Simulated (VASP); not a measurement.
# LiNbO2 (P6_3/mmc) in VASP: single point with PBE

Aim: the single point of LiNbO2 with PBE.

Everything below comes from runs of VASP 6.6.1. Logs are shortened: lines on timing, memory, paths and dates and some standing lists are left out, and cuts for length are marked.

## (1) The structure

It takes space group P6_3/mmc (No. 194, hexagonal). Conventional cell: a = 2.922 Å, b = 2.922 Å, c = 10.451 Å, α = 90.00°, β = 90.00°, γ = 120.00°. Li (site symmetry -3m) has 6 O at 2.11 Å as nearest neighbours. Nb (site symmetry -6m2) is surrounded by 6 O at 2.15 Å. O (site symmetry 3m) is surrounded by 3 Li at 2.11 Å and 3 Nb at 2.15 Å.

The cell comes from a database or a generator and needn't be the stable form of this composition.

## (2) Single point, PBE

Contents of INCAR:

```
ALGO = Normal ; EDIFF = 1E-6
ENCUT = 520 ; GGA = PE
ISIF = 2 ; ISMEAR = 0
LASPH = T ; LCHARG = F
LREAL = F ; LWAVE = F
NBANDS = 38 ; NELM = 100
PREC = Accurate ; SIGMA = 0.1
```

Contents of KPOINTS:

```
k-points
0
Gamma
  6 6 2
```

Contents of POSCAR:

```
LiNbO2
1.0
    2.9217846400      0.0000000000      0.0000000000
   -1.4608923200      2.5303397200      0.0000000000
    0.0000000000      0.0000000000     10.4510345500
Li Nb O
2 2 4
Direct
    0.0000000000      0.0000000000      0.0000000000
    0.0000000000      0.0000000000      0.5000000000
    0.3333333400      0.6666666900      0.7500000000
    0.6666666900      0.3333333400      0.2500000000
    0.3333333400      0.6666666900      0.1218265900
    0.3333333400      0.6666666900      0.3781734100
    0.6666666900      0.3333333400      0.6218265900
    0.6666666900      0.3333333400      0.8781734100
```

Potentials or basis: VASP PAW PBE potentials, release 64 (Li_sv, Nb_sv, O).

Launch:

```sh
cat potpaw_PBE.64/Li_sv/POTCAR potpaw_PBE.64/Nb_sv/POTCAR potpaw_PBE.64/O/POTCAR > POTCAR
mpirun -np 1 vasp_std > vasp.out
```

OUTCAR:

```text
EDIFF = 1E-6
   ENCUT = 520
   GGA = PE
   ISIF = 2
   ISMEAR = 0
   LASPH = T
   LREAL = F
   NELM = 100
   PREC = Accurate

 ion  position               nearest neighbor table
   1  0.000  0.000  0.000-   5 2.11   8 2.11   8 2.11   5 2.11   5 2.11   8 2.11
   2  0.000  0.000  0.500-   6 2.11   7 2.11   7 2.11   6 2.11   6 2.11   7 2.11
   3  0.333  0.667  0.750-   7 2.15   8 2.15   7 2.15   8 2.15   7 2.15   8 2.15
   4  0.667  0.333  0.250-   5 2.15   6 2.15   5 2.15   6 2.15   5 2.15   6 2.15
   5  0.333  0.667  0.122-   1 2.11   1 2.11   1 2.11   4 2.15   4 2.15   4 2.15
   6  0.333  0.667  0.378-   2 2.11   2 2.11   2 2.11   4 2.15   4 2.15   4 2.15
   7  0.667  0.333  0.622-   2 2.11   2 2.11   2 2.11   3 2.15   3 2.15   3 2.15
   8  0.667  0.333  0.878-   1 2.11   1 2.11   1 2.11   3 2.15   3 2.15   3 2.15

  LATTYP: Found a hexagonal cell.
 ALAT       =     2.9217846400
 C/A-ratio  =     3.5769352768

  Lattice vectors:

 A1 = (   2.9217846400,   0.0000000000,   0.0000000000)
 A2 = (  -1.4608923200,   2.5303397200,   0.0000000000)
 A3 = (   0.0000000000,   0.0000000000,  10.4510345500)

Analysis of symmetry for initial positions (statically):
=====================================================================
 Subroutine PRICEL returns:
 Original cell was already a primitive cell.

 Routine SETGRP: Setting up the symmetry group for a
 hexagonal supercell.

 Subroutine GETGRP returns: Found 24 space group operations
 (whereof 12 operations were pure point group operations)
 out of a pool of 24 trial point group operations.

The static configuration has the point symmetry D_3d.
 The point group associated with its full space group is D_6h.

Analysis of symmetry for dynamics (positions and initial velocities):
=====================================================================
 Subroutine PRICEL returns:
 Original cell was already a primitive cell.

 Routine SETGRP: Setting up the symmetry group for a
 hexagonal supercell.

 Subroutine GETGRP returns: Found 24 space group operations
 (whereof 12 operations were pure point group operations)
 out of a pool of 24 trial point group operations.

The dynamic configuration has the point symmetry D_3d.
 The point group associated with its full space group is D_6h.

 Subroutine INISYM returns: Found 24 space group operations
 (whereof 12 operations are pure point group operations),
 and found     1 'primitive' translations

----------------------------------------------------------------------------------------

                                     Primitive cell

  volume of cell :      77.2656

  direct lattice vectors                    reciprocal lattice vectors
     2.921784640  0.000000000  0.000000000     0.342256574  0.197601925  0.000000000
    -1.460892320  2.530339720  0.000000000     0.000000000  0.395203850  0.000000000
     0.000000000  0.000000000 10.451034550     0.000000000  0.000000000  0.095684307

  length of vectors
     2.921784640  2.921784638 10.451034550     0.395203850  0.395203850  0.095684307

  position of ions in fractional coordinates (direct lattice)
     0.000000000  0.000000000  0.000000000
     0.000000000  0.000000000  0.500000000
     0.333333340  0.666666690  0.750000000
     0.666666690  0.333333340  0.250000000
     0.333333340  0.666666690  0.121826590
     0.333333340  0.666666690  0.378173410
     0.666666690  0.333333340  0.621826590
     0.666666690  0.333333340  0.878173410

  ion indices of the primitive-cell ions
   primitive index   ion index
                 1           1
                 2           2
                 3           3
                 4           4
                 5           5
                 6           6
                 7           7
                 8           8

----------------------------------------------------------------------------------------

 KPOINTS: k-points

Automatic generation of k-mesh.
 Grid dimensions read from file:
 generate k-points for:    6    6    2

 Generating k-lattice:

  Cartesian coordinates                     Fractional coordinates (reciprocal lattice)
     0.057042762  0.032933654  0.000000000     0.166666667  0.000000000  0.000000000
     0.000000000  0.065867308  0.000000000     0.000000000  0.166666667  0.000000000
     0.000000000  0.000000000  0.047842154     0.000000000  0.000000000  0.500000000

  Length of vectors
     0.065867308  0.065867308  0.047842154

  Shift w.r.t. Gamma in fractional coordinates (k-lattice)
     0.000000000  0.000000000  0.000000000

 Subroutine IBZKPT returns following result:
 ===========================================

 Found     14 irreducible k-points:

 Following reciprocal coordinates:
            Coordinates               Weight
  0.000000  0.000000  0.000000      1.000000
  0.166667  0.000000  0.000000      6.000000
  0.333333  0.000000  0.000000      6.000000
  0.500000 -0.000000  0.000000      3.000000
  0.166667  0.166667  0.000000      6.000000
  0.333333  0.166667  0.000000     12.000000
  0.333333  0.333333  0.000000      2.000000
  0.000000  0.000000  0.500000      1.000000
  0.166667  0.000000  0.500000      6.000000
  0.333333  0.000000  0.500000      6.000000
  0.500000 -0.000000  0.500000      3.000000
  0.166667  0.166667  0.500000      6.000000
  0.333333  0.166667  0.500000     12.000000
  0.333333  0.333333  0.500000      2.000000
   k-points           NKPTS =     14   k-points in BZ     NKDIM =     14   number of bands    NBANDS=     38
   number of dos      NEDOS =    301   number of ions     NIONS =      8
   total plane-waves  NPLWV =  46080
   dimension x,y,z NGX =    24 NGY =   24 NGZ =   80
   dimension x,y,z NGXF=    48 NGYF=   48 NGZF=  160
   ions per type =               2   2   4
   NGX,Y,Z   is equivalent  to a cutoff of  13.66, 13.66, 12.73 a.u.
   NGXF,Y,Z  is equivalent  to a cutoff of  27.31, 27.31, 25.45 a.u.
 SYSTEM =  unknown system
   PREC   = accura    normal or accurate (medium, high low for compatibility)
   ISTART =      0    job   : 0-new  1-cont  2-samecut
   ICHARG =      2    charge: 1-file 2-atom 10-const
   ISPIN  =      1    spin polarized calculation?
   LNONCOLLINEAR =      F non collinear calculations
   LSORBIT =      F    spin-orbit coupling
   LASPH  =      T    aspherical Exc in radial PAW
   ENCUT  =  520.0 eV  38.22 Ry    6.18 a.u.   5.43  5.43 19.43*2*pi/ulx,y,z
   NELM   =    100;   NELMIN=  2; NELMDL= -5     # of ELM steps
   EDIFF  = 0.1E-05   stopping-criterion for ELM
   LREAL  =      F    real-space projection
   EDIFFG = 0.1E-04   stopping-criterion for IOM
   NSW    =      0    number of steps for IOM
   IBRION =     -1    ionic relax: 0-MD 1-quasi-New 2-CG
   NFREE  =      0    steps in history (QN), initial steepest desc. (CG)
   ISIF   =      2    stress and relaxation
   ISYM   =      2    0-nonsym 1-usesym 2-fastsym
   POTIM  = 0.5000    time-step for ionic-motion
   TEBEG  =    0.0;   TEEND  =   0.0 temperature during run
   PSTRESS=    0.0 pullay stress
   NELECT =      56.0000    total number of electrons
   NUPDOWN=      -1.0000    fix difference up-down
   EMIN   =  10.00;   EMAX   =-10.00  energy-range for DOS
   EFERMI =   0.00;   METHOD = LEGACY
   ISMEAR =     0;   SIGMA  =   0.10  broadening in eV -4-tet -1-fermi 0-gaus
   EFERMI_NEDOS =   21; number of points for ismear=-14 and -15
   IALGO  =     38    algorithm
   IMIX   =      4    mixing-type and parameters
     AMIX     =   0.40;   BMIX     =  1.00
     AMIX_MAG =   1.60;   BMIX_MAG =  1.00
  volume/ion in A,a.u.               =       9.66        65.18
  Fermi-wavevector in a.u.,A,eV,Ry     =   1.470535  2.778908 29.422239  2.162474
  Thomas-Fermi vector in A             =   2.585780
   LORBIT       =      0    0 simple, 1 ext, 2 COOP (PROOUT), +10 PAW based schemes
   GGA     = PE    functional components
   LHFCALC =     F    Hartree Fock is set to
   AEXX    =    0.0000 exact exchange contribution
   IVDW    =     0    specifies the selected vdW correction
   LEPSILON=     F    determine dielectric tensor
   LRPA    =     F    only Hartree local field effects (RPA)
 non-spin polarized calculation
 Gauss-broadening in eV      SIGMA  =   0.10
  energy-cutoff  :      520.00
  volume of cell :       77.27
 maximum number of plane-waves:      2139
 NGX is ok and might be reduce to    24
   NGX = 11   NGY = 11   NGZ = 39

 number of electron      55.9999994 magnetization

 Free energy of the ion-electron system (eV)
  ---------------------------------------------------
  ext. energy  EPLUGINS =         0.00000000
  ---------------------------------------------------
  free energy    TOTEN  =       -63.39023361 eV

  energy without entropy =      -63.39023361  energy(sigma->0) =      -63.39023361

 E-fermi :   9.2587     XC(G=0): -11.7598

 val. band max:        8.7470771369   @ k =   0.0000   0.0000   0.0000
 cond. band min:      10.3620018336   @ k =   0.0000   0.0000   0.0000
 fundamental gap:      1.6149246967
 Fermi energy:         9.2586649372

 k-point     1 :       0.0000    0.0000    0.0000
  band No.  band energies     occupation
      1     -47.0765      2.00000
      2     -47.0764      2.00000
      3     -36.9854      2.00000
      4     -36.9852      2.00000
      5     -23.4214      2.00000
      6     -23.4203      2.00000
[... 30 lines left out ...]
     37      11.7852      0.00000
     38      11.7852      0.00000

 k-point     2 :       0.1667    0.0000    0.0000
  band No.  band energies     occupation
      1     -47.0326      2.00000
      2     -47.0325      2.00000
      3     -36.9791      2.00000
      4     -36.9788      2.00000
      5     -23.3355      2.00000
      6     -23.3343      2.00000
[... 30 lines left out ...]
     37      12.9780      0.00000
     38      13.4373      0.00000

 k-point     3 :       0.3333    0.0000    0.0000
  band No.  band energies     occupation
      1     -46.9435      2.00000
      2     -46.9434      2.00000
      3     -36.9664      2.00000
      4     -36.9663      2.00000
      5     -23.5279      2.00000
      6     -23.5275      2.00000
[... 30 lines left out ...]
     37      14.8509      0.00000
     38      16.4918      0.00000

 k-point     4 :       0.5000   -0.0000    0.0000
  band No.  band energies     occupation
      1     -46.8982      2.00000
      2     -46.8982      2.00000
      3     -36.9601      2.00000
      4     -36.9600      2.00000
      5     -23.8305      2.00000
      6     -23.8300      2.00000
[... 30 lines left out ...]
     37      15.7509      0.00000
     38      17.5579      0.00000
[... 293 lines left out ...]
      4     -36.9695      2.00000
      5     -23.3102      2.00000
      6     -23.3102      2.00000
[... 30 lines left out ...]
     37      15.0566      0.00000
     38      15.0566      0.00000

 k-point    13 :       0.3333    0.1667    0.5000
  band No.  band energies     occupation
      1     -46.8984      2.00000
      2     -46.8984      2.00000
      3     -36.9601      2.00000
      4     -36.9601      2.00000
      5     -23.6754      2.00000
      6     -23.6754      2.00000
[... 30 lines left out ...]
     37      16.8877      0.00000
     38      16.8877      0.00000

 k-point    14 :       0.3333    0.3333    0.5000
  band No.  band energies     occupation
      1     -46.8757      2.00000
      2     -46.8757      2.00000
      3     -36.9570      2.00000
      4     -36.9570      2.00000
      5     -23.5414      2.00000
      6     -23.5414      2.00000
[... 30 lines left out ...]
     37      17.7444      0.00000
     38      17.7446      0.00000

------------------------ aborting loop because EDIFF is reached ----------------------------------------

  FORCE on cell =-STRESS in cart. coord.  units (eV):
  Direction    XX          YY          ZZ          XY          YZ          ZX
  --------------------------------------------------------------------------------------
  -------------------------------------------------------------------------------------
  Total       -0.5216914     -0.5216914     -0.3482378      0.0000000      0.0000000      0.0000000
  in kB      -10.8177749    -10.8177749     -7.2210472      0.0000000      0.0000000      0.0000000
  external PRESSURE =      -9.6188657 kB  Pullay stress =       0.0000000 kB

 VOLUME and BASIS-vectors are now :
 -----------------------------------------------------------------------------
  energy-cutoff  :      520.00
  volume of cell :       77.27
      direct lattice vectors                 reciprocal lattice vectors
     2.921784640  0.000000000  0.000000000     0.342256574  0.197601925  0.000000000
    -1.460892320  2.530339720  0.000000000     0.000000000  0.395203850  0.000000000
     0.000000000  0.000000000 10.451034550     0.000000000  0.000000000  0.095684307

 POSITION                                       TOTAL-FORCE (eV/Angst)
 -----------------------------------------------------------------------------------
      0.00000      0.00000      0.00000         0.000000      0.000000      0.000000
      0.00000      0.00000      5.22552         0.000000      0.000000      0.000000
     -0.00000      1.68689      7.83828        -0.000000      0.000000      0.000000
      1.46089      0.84345      2.61276         0.000000     -0.000000      0.000000
     -0.00000      1.68689      1.27321        -0.000000      0.000000      0.314886
     -0.00000      1.68689      3.95230        -0.000000      0.000000     -0.314886
      1.46089      0.84345      6.49873         0.000000     -0.000000      0.314886
      1.46089      0.84345      9.17782         0.000000     -0.000000     -0.314886
 -----------------------------------------------------------------------------------
    total drift:                               -0.000172     -0.000298     -0.000000

  FREE ENERGIE OF THE ION-ELECTRON SYSTEM (eV)
  ---------------------------------------------------
  free  energy   TOTEN  =       -63.3902336065 eV

  energy  without entropy=      -63.3902336065  energy(sigma->0) =      -63.39023361
```

It took 27 s on 1 thread of AMD EPYC 9R45 (Zen 5), shared host; peak memory 0.18 GiB.

Results:

* Free energy: -63.3902 eV
* Largest force: 0.315 eV/Å
* Band gap on the k mesh: 1.61 eV, direct

Forces in eV/Å, atoms in the order of the input:
```
Li   0.000  0.000  0.000
Li   0.000  0.000  0.000
Nb   0.000  0.000  0.000
Nb   0.000  0.000  0.000
O    0.000  0.000  0.315
O    0.000  0.000 -0.315
O    0.000  0.000  0.315
O    0.000  0.000 -0.315
```

Levels at points of the mesh, in eV from the valence-band top:
```
           k point  band 25  band 26  band 27  band 28  band 29  band 30  band 31  band 32
(0.00, 0.00, 0.00)    -4.16    -3.48    -0.42     0.00     1.61     1.61     1.70     1.70
(0.50, 0.00, 0.00)    -4.26    -3.93    -1.22    -0.93     2.62     3.42     3.44     3.47
(0.00, 0.00, 0.50)    -4.21    -4.21    -0.16    -0.16     1.66     1.66     1.66     1.66
(0.50, 0.00, 0.50)    -4.08    -4.08    -1.08    -1.08     2.94     2.94     3.49     3.49
```

Caveat: the cutoff is under 1.25 times the usual one of these potentials, so pressure, stress and relaxed cells hold a basis-set (Pulay) error. Expect the measured gap to be larger: semilocal functionals such as PBE lack the derivative discontinuity.
